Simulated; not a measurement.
# FeCo (Wairauite): further runs on the relaxed cell, part 2 of 3

The task, for FeCo (Wairauite): relax it again with other functionals.

DFT PBE, scalar-relativistic, plane waves, PAW. Steps at another level of theory say so in their titles or inputs.

### 3 The cell under LDA

Input file input.yaml:

```yaml
crystal:
  lattice:
    - [2.8448777287, 0.0, 0.0]
    - [0.0, 2.8448777287, 0.0]
    - [0.0, 0.0, 2.8448777287]
  atoms:
    - { symbol: Fe, position: [0.5, 0.5, 0.5], spin: 3.09 }
    - { symbol: Co, position: [0.0, 0.0, 0.0], spin: 2.02 }
basis:
  ecutwfc: 420
kpoints:
  mp_grid: { grid: [14, 14, 14] }
hamiltonian:
  xc: lda
scf:
  occupations: { method: gaussian, width: 0.1 }
output:
  forces: true
  stress: true
  eigenvalues: true
  populations: true
magnetization:
  spin_polarized: true
relax:
  adjacent_minimum: "off"
  f_tol: 0.005
  max_steps: 50
  cell: { stress_tol: 0.05 }
```

Command:

```sh
dft run input.yaml --threads 1 --pin off --max-ram 2560MiB --backend cpu --events-out ev --progress --plain --runs-dir out
```

Standard output:

```text
Warning: RAYON_NUM_THREADS=1 ignored (pool sized by the plan → 1); use --threads N
Engine: dft, x86_64-unknown-linux-gnu
Pseudopotentials: kind: paw
Pseudopotential: Fe, paw, valence charge 16, recommended cutoff 420 eV (normal), Fe.paw
Pseudopotential: Co, paw, valence charge 17, recommended cutoff 420 eV (normal), Co.paw
Functional definition: SPW92
  exchange = slater_x
  correlation = pw_c
Crystal: 2 atoms, lattice volume = 23.025 Å³
Basis set: ecut = 420 eV, 461 PW (Γ)
Bands: 24, of which v1, the nominal top of the filled ones, is band 17 counted from 1 (16 counted from 0)
Symmetry: 48 space group operations
Space group: Pm-3m (ITA 221), of the structure as read, at distance tolerance 2.8e-5 Å
Magnetic group: BNS 221.92 (UNI 1594), of the structure as read, at distance tolerance 2.8e-5 Å
k-points: 120 of 2744
Non-local potential: Fe, projectors of the file, l = 0: 3, l = 1: 2, l = 2: 3, l = 3: 1
Non-local potential: Co, projectors of the file, l = 0: 3, l = 1: 2, l = 2: 3, l = 3: 1
PAW form: soft (Blöchl's): semilocal exchange-correlation on the pseudo side does not see the compensation charge
PAW frozen core: Fe, regenerated for the run's functional, and the local potential with it (the file was generated under x = pbe(κ = 0.804, μ = 0.2195149727645171), c = pbe(β = 0.06672455060314922))
PAW frozen core: Co, regenerated for the run's functional, and the local potential with it (the file was generated under x = pbe(κ = 0.804, μ = 0.2195149727645171), c = pbe(β = 0.06672455060314922))
PAW one-centre angular grid: Fe, 590 points (default); XC on 64 Gauss nodes
PAW one-centre angular grid: Co, 590 points (default); XC on 64 Gauss nodes
Initial density: superposition of atomic densities (chi_scale 0.1, normalization cell)
Starting moments: Σ|m| = 5.11 μB on 2 of 2 sites
Initial wavefunctions: pseudopotential atomic-orbital guess
Functional: x = slater, c = lda
SCF iter   1: F=—  HF=-9482.386563 eV  |F-HF|=—  |Δ(HF+E_count)|=         —  Δρ=9.45e-2 (↑5.03e-2 ↓9.45e-2)  dr2=2.68e0  dr2_m=1.80e-1  M=4.744 μB ∫|m|=4.808 μB  β_m=0.30  ethr=3.10e-3  ⟨swp⟩=4.7  Hψ=20832  notcnv=0
Mixer restart at iter 1: flushing history
preconditioner: auto → none  [metal: Δε(μ)=0.006 eV  Ē_g=9.879 eV  σ=0.100 eV  W_gap=0.04  n_scr=6 (ndim 8)  ℏωp=31.9 eV  f_vac=0.000  D(μ)=1.01/eV (n_scr^D=6)  sad-step TF]
SCF iter   2: F=—  HF=-9481.523018 eV  |F-HF|=—  |Δ(HF+E_count)|=   8.64e-1  Δρ=4.19e-2 (↑1.32e-2 ↓4.19e-2)  dr2=2.77e-1  dr2_m=1.11e-1  M=4.724 μB ∫|m|=4.811 μB  β_m=0.37  ethr=3.10e-3  ⟨swp⟩=2.7  Hψ=11128  notcnv=0  defer=450
SCF iter   3: F=—  HF=-9482.000238 eV  |F-HF|=—  |Δ(HF+E_count)|=         —  Δρ=1.45e-2 (↑1.20e-2 ↓1.45e-2)  dr2=4.26e-2  dr2_m=2.05e-2  M=4.595 μB ∫|m|=4.711 μB  β_m=0.37  ethr=8.40e-4  ⟨swp⟩=2.2  Hψ=8154  notcnv=0  defer=451
Mixer restart at iter 3: flushing history
SCF iter   4: F=—  HF=-9482.252537 eV  |F-HF|=—  |Δ(HF+E_count)|=   2.52e-1  Δρ=1.64e-2 (↑1.09e-2 ↓1.64e-2)  dr2=9.50e-2  dr2_m=8.73e-3  M=4.555 μB ∫|m|=4.681 μB  β_m=0.35  ethr=1.29e-4  ⟨swp⟩=2.1  Hψ=10908  notcnv=0  defer=449
SCF iter   5: F=—  HF=-9482.356421 eV  |F-HF|=—  |Δ(HF+E_count)|=   1.04e-1  Δρ=6.29e-3 (↑5.94e-3 ↓6.29e-3)  dr2=8.42e-3  dr2_m=4.52e-3  M=4.544 μB ∫|m|=4.677 μB  β_m=0.41  ethr=1.29e-4  ⟨swp⟩=2.0  Hψ=9341  notcnv=0  defer=452
SCF iter   6: F=—  HF=-9482.516119 eV  |F-HF|=—  |Δ(HF+E_count)|=   1.60e-1  Δρ=5.46e-3 (↑2.69e-3 ↓5.46e-3)  dr2=8.44e-3  dr2_m=1.35e-3  M=4.519 μB ∫|m|=4.662 μB  β_m=0.71  ethr=2.55e-5  ⟨swp⟩=2.0  Hψ=12036  notcnv=0  defer=456
SCF iter   7: F=—  HF=-9482.556395 eV  |F-HF|=—  |Δ(HF+E_count)|=   4.03e-2  Δρ=4.16e-3 (↑4.16e-3 ↓1.79e-3)  dr2=3.95e-3  dr2_m=5.60e-4  M=4.504 μB ∫|m|=4.650 μB  β_m=0.49  ethr=2.55e-5  ⟨swp⟩=2.0  Hψ=11268  notcnv=0  defer=451
SCF iter   8: F=—  HF=-9482.556702 eV  |F-HF|=—  |Δ(HF+E_count)|=   3.07e-4  Δρ=1.33e-3 (↑1.33e-3 ↓1.05e-3)  dr2=1.49e-4  dr2_m=2.51e-4  M=4.500 μB ∫|m|=4.647 μB  β_m=0.49  ethr=1.20e-5  ⟨swp⟩=1.7  Hψ=7228  notcnv=0  defer=450
SCF iter   9: F=—  HF=-9482.557357 eV  |F-HF|=—  |Δ(HF+E_count)|=   6.56e-4  Δρ=8.34e-4 (↑6.55e-4 ↓8.34e-4)  dr2=1.03e-5  dr2_m=1.15e-4  M=4.497 μB ∫|m|=4.645 μB  β_m=0.75  ethr=4.50e-7  ⟨swp⟩=1.4  Hψ=6543  notcnv=0  defer=450
SCF iter  10: F=—  HF=-9482.557470 eV  |F-HF|=—  |Δ(HF+E_count)|=   1.12e-4  Δρ=2.21e-4 (↑1.33e-4 ↓2.21e-4)  dr2=1.18e-5  dr2_m=4.32e-6  M=4.495 μB ∫|m|=4.644 μB  β_m=0.62  ethr=3.12e-8  ⟨swp⟩=2.0  Hψ=9742  notcnv=0  defer=449
SCF iter  11: F=—  HF=-9482.557475 eV  |F-HF|=—  |Δ(HF+E_count)|=   5.23e-6  Δρ=1.54e-4 (↑3.44e-5 ↓1.54e-4)  dr2=6.21e-6  dr2_m=1.15e-6  M=4.494 μB ∫|m|=4.643 μB  β_m=0.81  ethr=3.12e-8  ⟨swp⟩=1.2  Hψ=6226  notcnv=0  defer=449
SCF iter  12: F=—  HF=-9482.557475 eV  |F-HF|=—  |Δ(HF+E_count)|=   3.13e-7  Δρ=1.83e-5 (↑1.83e-5 ↓1.53e-5)  dr2=1.73e-7  dr2_m=5.92e-9  M=4.494 μB ∫|m|=4.643 μB  β_m=0.83  ethr=1.88e-8  ⟨swp⟩=2.0  Hψ=7518  notcnv=0  defer=450
SCF iter  13: F=—  HF=-9482.557475 eV  |F-HF|=—  |Δ(HF+E_count)|=   4.94e-8  Δρ=8.21e-6 (↑2.43e-6 ↓8.21e-6)  dr2=1.53e-8  dr2_m=1.89e-9  M=4.494 μB ∫|m|=4.643 μB  β_m=0.77  ethr=5.25e-10  ⟨swp⟩=2.2  Hψ=7831  notcnv=0  defer=450
SCF iter  14: F=-9482.557475 eV  HF=-9482.557475 eV  |F-HF|=3.02e-9  |Δ(HF+E_count)|=   1.03e-9  Δρ=3.41e-6 (↑1.01e-6 ↓3.41e-6)  dr2=3.45e-9  dr2_m=4.11e-10  M=4.494 μB ∫|m|=4.643 μB  ethr=4.65e-11  ⟨swp⟩=5.5  Hψ=20876  notcnv=0
the search or the solves at the SCF's close seem to have found levels that the self-consistency loop had missed (the run counts 1). By its estimate they hold under 1e-12 electrons; where the run keeps them, the occupations were computed again with them
SCF 1 converged in 14 iterations: F = -9482.557475 eV  dr2 = 3.45e-9
relax step   1: F+E_penalty+E_count = -9482.55747541 eV  Δ(F+E_penalty+E_count) = +0.000e0 eV  max|allowed force component| = 1.809e-28 eV/Å  Δτ_max = 0.0000 Å  P = -16.943 GPa  Ω = 23.025 Å³  (14 SCF iters, dr2 threshold 1.00e-7 eV, accepted)
[... from here on, the SCF cycles and remarks between the steps are left out ...]
relax step   2: F+E_penalty+E_count = -9482.65175576 eV  Δ(F+E_penalty+E_count) = -9.428e-2 eV  max|allowed force component| = 6.640e-30 eV/Å  Δτ_max = 0.0000 Å  P = -7.072 GPa  Ω = 21.813 Å³  energy of the carried Pulay correction = +1.748e-3 eV  (9 SCF iters, dr2 threshold 2.00e-7 eV, accepted)
relax step   3: F+E_penalty+E_count = -9482.66776940 eV  Δ(F+E_penalty+E_count) = -1.601e-2 eV  max|allowed force component| = 1.308e-29 eV/Å  Δτ_max = 0.0000 Å  P = +1.396 GPa  Ω = 21.021 Å³  energy of the carried Pulay correction = +2.942e-3 eV  (9 SCF iters, dr2 threshold 2.00e-7 eV, accepted)
relax step   4: F+E_penalty+E_count = -9482.66808845 eV  Δ(F+E_penalty+E_count) = -3.190e-4 eV  max|allowed force component| = 2.662e-30 eV/Å  Δτ_max = 0.0000 Å  P = -0.088 GPa  Ω = 21.148 Å³  energy of the carried Pulay correction = +2.749e-3 eV  (9 SCF iters, dr2 threshold 2.00e-7 eV, accepted)
relax step   5: F+E_penalty+E_count = -9482.66810210 eV  Δ(F+E_penalty+E_count) = -1.365e-5 eV  max|allowed force component| = 9.795e-30 eV/Å  Δτ_max = 0.0000 Å  P = -0.002 GPa  Ω = 21.140 Å³  energy of the carried Pulay correction = +2.760e-3 eV  (7 SCF iters, dr2 threshold 1.93e-8 eV, accepted)
relax step   6: F+E_penalty+E_count = -9482.66643214 eV  Δ(F+E_penalty+E_count) = +1.670e-3 eV  max|allowed force component| = 2.307e-29 eV/Å  Δτ_max = 0.0000 Å  P = -0.147 GPa  Ω = 21.140 Å³  stress off target by 1.47e-1 GPa  SCF on the basis re-selected at this cell (its energy is not comparable with the rows above)  (10 SCF iters)
relax step   7: F+E_penalty+E_count = -9482.66645771 eV  Δ(F+E_penalty+E_count) = -2.558e-5 eV  max|allowed force component| = 8.415e-30 eV/Å  Δτ_max = 0.0000 Å  P = +0.002 GPa  Ω = 21.127 Å³  energy of the carried Pulay correction = +1.980e-5 eV  (7 SCF iters, dr2 threshold 5.43e-8 eV, accepted)
relax step   8: F+E_penalty+E_count = -9482.66644258 eV  Δ(F+E_penalty+E_count) = +1.514e-5 eV  max|allowed force component| = 6.705e-30 eV/Å  Δτ_max = 0.0000 Å  P = +0.001 GPa  Ω = 21.127 Å³  stress off target by 1.00e-3 GPa  SCF on the basis re-selected at this cell (its energy is not comparable with the rows above)  (9 SCF iters)
basis re-selected at this cell: Δ(F+E_penalty+E_count) = +1.514e-5 eV, ΔP = -0.001 GPa vs the last step (what re-selecting the basis moved, of the pressure what is left beyond the Pulay correction that the steps carried, after the strain that the cell walked since its last selection, with what the two solves' SCF thresholds leave and, on support functions, any second-order correction that the steps lacked; it is no measure of the basis error at this ecutwfc). This SCF's stress stands 1.00e-3 GPa from its target on what of the cell is left free (relax.cell.stress_tol is 5.00e-2 GPa) and its largest allowed force component is 6.71e-30 eV/Å (relax.f_tol is 5.00e-3 eV/Å): within both
SCF converged after 9 iterations
Magnetization: 4.3207 μB (18.6604 up, 14.3396 down)
Absolute magnetization: 4.4453 μB (∫|ρ↑−ρ↓|, with the PAW one-centre terms)
Spin contamination: 0.0458 ħ² per cell (⟨S²⟩ above its minimum at these occupations)
Per-site moments (μB) at R_I (Å): [(2.5871525166901312, 0.9875728024413043), (1.7532896774212858, 0.9875728024413043)]
Free energy (F): -9482.666443 eV
Harris-Foulkes:  -9482.666443 eV  (|F-HF|=1.82e-12)
Internal energy: -9482.657696 eV  (E = F + TS)
E sigma→0 (E₀):  -9482.662069 eV
Entropy (-TS):   -0.008746 eV (-4.373 meV/atom)
Fermi energy:    19.808375 eV
--- Per-component energies (eV) ---
  E_band       = -425.627666
  E_kinetic    = 807.082650
  E_local      = -4781.514159  (includes V_loc(G=0)·N_el)
  E_nonlocal   = 682.945601
  E_hartree    = 2005.995225
  E_xc         = -275.779343
  E_vxc        = -357.572844  (∫ρ·V_xc dr)
  E_paw        = -2758.781327  (= ΣΔE_a)
  E_vpaw       = -788.560438  (= ΣTr[D̂ρ^β])
  E_aug_tail   = 0.001007  (compensation charges beyond the density's cutoff)
  E_ewald      = -5163.427136
  E_core_change = 0.819786  (= ΣΔE_core)
  E_smearing   = -0.008746  (= −TS)
  E_closure    = -0.000000  (closes the sum)
  Σ components = -9482.666443   (vs F -9482.666443, Δ=0.00e0)
--- Forces (eV/Å), atoms counted from 1 ---
  atom   1  Fe    -0.00000000    -0.00000000    -0.00000000
  atom   2  Co     0.00000000     0.00000000     0.00000000
  max |Σ_I F_I| component: 1.18e-29 eV/Å
--- Stress (GPa, compression-positive) ---
        0.001001       0.000000      -0.000000
        0.000000       0.001001       0.000000
       -0.000000       0.000000       0.001001
  P = ⅓ Tr σ = 0.0010 GPa (0.010 kbar)
--- Band table (eV; the first three rows and the last of 240) ---
  k-point 0 ↑: bands = ["-75.8096", "-68.1294", "-39.4510", "-39.4510", "-39.4510", "-34.5100", "-34.5100", "-34.5100", "10.1856", "14.0790", "14.0790", "16.6819", "16.6819", "16.6819", "18.0956", "18.0956", "19.2520", "19.2520", "19.2520", "29.3489", "29.3489", "29.3489", "35.4434", "35.4434"]
  k-point 1 ↑: bands = ["-75.8093", "-68.1291", "-39.4536", "-39.4506", "-39.4506", "-34.5147", "-34.5099", "-34.5099", "10.2972", "14.1269", "14.1281", "16.6808", "16.6808", "16.7124", "18.0447", "18.1157", "19.1559", "19.1559", "19.2185", "28.5857", "29.5611", "29.5611", "35.4721", "36.0045"]
  k-point 2 ↑: bands = ["-75.8086", "-68.1281", "-39.4609", "-39.4493", "-39.4493", "-34.5279", "-34.5098", "-34.5098", "10.6266", "14.2645", "14.2691", "16.6812", "16.6812", "16.8028", "17.8943", "18.1741", "18.8951", "18.8951", "19.1198", "26.9347", "30.1681", "30.1681", "35.5601", "36.9334"]
  k-point 119 ↓: bands = ["-73.7241", "-65.1655", "-37.4930", "-37.4930", "-37.4930", "-31.7471", "-31.7471", "-31.7471", "16.9713", "16.9713", "16.9713", "17.3079", "17.3079", "17.3079", "20.2477", "20.2477", "21.3021", "21.3021", "29.0127", "29.0127", "29.0127", "29.3554", "29.3554", "29.3554"]
--- Relaxed structure (6 steps of the walk, 6 accepted, 2 SCFs on fresh bases) ---
  F+E_penalty+E_count = -9482.66644258 eV   max|allowed force component| = 6.705e-30 eV/Å   (the final SCF, on the basis selected at the relaxed cell)
  cell:  # Å, volume = 21.1273 Å³
    - [2.764486901012558, 1.0161286633668071e-33, 3.902014314409556e-34]
    - [-1.6350342757037467e-34, 2.764486901012558, 0.0]
    - [4.543990962538635e-34, 0.0, 2.764486901012558]
  atoms:
    - { symbol: Fe, position: [0.5, 0.5, 0.5] }
    - { symbol: Co, position: [3.384908119182523e-35, 2.1155675744930978e-35, -2.0523706669184288e-47] }
--- Löwdin populations: 2 sites ---
  site symbol       q [e]    m [muB]
     0     Fe     15.7821     2.6619
     1     Co     16.7680     1.7564
  spilling = 0.013634 (of n_electrons = 33.000000)
```

It took 42 s on 1 thread of Intel Xeon 6975P-C (Granite Rapids), shared host; peak memory 0.48 GiB.

The steps of the relaxation:

```
step  E - E(step 1) (eV/cell)  largest force component (eV/Å)  pressure (GPa)  volume (Å³)
   1                   0.0000                          0.0000          -16.94        23.02
   2                  -0.0943                          0.0000           -7.07        21.81
   3                  -0.1103                          0.0000            1.40        21.02
   4                  -0.1106                          0.0000           -0.09        21.15
   5                  -0.1106                          0.0000            0.00        21.14
   6                  -0.1090                          0.0000           -0.15        21.14
   7                  -0.1090                          0.0000            0.00        21.13
   8                  -0.1090                          0.0000            0.00        21.13
```

Step 1 is the start. Steps 6, 8 each repeat the geometry before them on a plane-wave basis chosen anew, so the energy can jump there without any move.

|  | before | after | change |
| --- | --- | --- | --- |
| a (Å) | 2.845 | 2.764 | -2.8 % |
| b (Å) | 2.845 | 2.764 | -2.8 % |
| c (Å) | 2.845 | 2.764 | -2.8 % |
| volume (Å³/atom) | 11.51 | 10.56 | -8.2 % |
| shortest distance (Å) | 2.464 | 2.394 | -2.8 % |
| space group (0.01 Å) | Pm-3m | Pm-3m | same |

Forces and stress were held to the start's 48 operations: a distortion of lower symmetry was not tested.

Site by site:

```tsv
atom	moment in the atom's sphere (μB)	Löwdin electrons
Fe1	2.59	15.78
Co2	1.75	16.77
```

The Löwdin counts miss 0.45 of the 33 electrons, which the atomic orbitals do not span, so they are no charges.

(Part 2 of 3 ends here.)
